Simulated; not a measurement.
**rocksalt-structured ScS**

**What was measured.** A cell as deposited of cubic ScS (space group Fm-3m), temperature not stated, from the Crystallography Open Database (1970), has a = 5.166 Å and 17.23 Å³/atom.

The computed numbers are results of PBE, scalar-relativistic (no spin polarisation) in a plane-wave PAW code at 420 eV, Γ-centred 12×12×12 mesh, 0.05 eV Gaussian smearing; PAW files: the program's generated set soft_2.

```cif
data_structure
_symmetry_space_group_name_H-M 'P 1'
_symmetry_Int_Tables_number 1
_cell_length_a 3.6887
_cell_length_b 3.6887
_cell_length_c 3.6887
_cell_angle_alpha 60.000
_cell_angle_beta 60.000
_cell_angle_gamma 60.000
_cell_volume 35.49
loop_
_atom_site_label
_atom_site_type_symbol
_atom_site_fract_x
_atom_site_fract_y
_atom_site_fract_z
_atom_site_occupancy
Sc1 Sc 0.50000 0.50000 0.50000 1
S1 S 0.00000 0.00000 0.00000 1
```

The start was a prototype's sites filled with these elements; the Crystallography Open Database holds the compound in this structure.

The geometry was relaxed with PBE and stays fixed; the gap of the first row includes a band path, the others are on their meshes. A negative pressure means that the level wants a smaller cell.

```tsv
level	k-mesh	gap (eV)	P (GPa)	rough cost (core-min)
PBE	12×12×12	metal	0.0	–
```

(1) Give the gap and the pressure for LDA (12×12×12).

(2) Give the gap and the pressure for r²SCAN (12×12×12, 500 eV).

(3) What do the gap and the pressure become under PBEsol (12×12×12)?

(4) What do the gap and the pressure become under PBE with spin–orbit coupling (12×12×12)?

Answers:

(1) Gap zero (metallic), pressure -7.1 GPa; cost roughly 2.2 core-seconds.

(2) Gap zero (metallic), pressure -0.5 GPa; cost about 6 core-seconds.

(3) Gap zero (metallic), pressure -4.1 GPa; cost roughly 2.3 core-seconds.

(4) Gap zero (metallic), pressure 0.0 GPa; cost of the order of 20 core-seconds.

**Why the levels differ.**

To first order a pressure P at this geometry moves the equilibrium volume by ΔV/V ≈ P/B0, with B0 = 100 GPa from PBE's equation of state: r²SCAN −0.51/99.8 = −0.5 %, about 17.7 Å³/atom; PBEsol −4.13/99.8 = −4.1 %, about 17.0 Å³/atom; LDA −7.09/99.8 = −7.1 %, about 16.5 Å³/atom (from 17.75). These are estimates, not relaxations, and those over 6 % overshoot where the cell shrinks, since it stiffens.

The database's cell has 17.23 Å³/atom; among these estimates PBEsol comes closest.

The pressures rise from LDA over PBEsol to PBE. The gradient terms favour an uneven density and so weaken the binding; PBEsol's are smaller than PBE's, and LDA has none.

**Comparison.** The computed cell (5.217 Å, 17.75 Å³/atom) differs from the database's by +3.0 % in volume, about +1.0 % in length. PBE usually overestimates volumes by a few per cent.

The cell is a metal with an odd number of electrons, and spin polarisation wasn't tried.

Pressures are a third of the stress tensor's trace; costs are rough, on shared cores (Arm Neoverse V2).
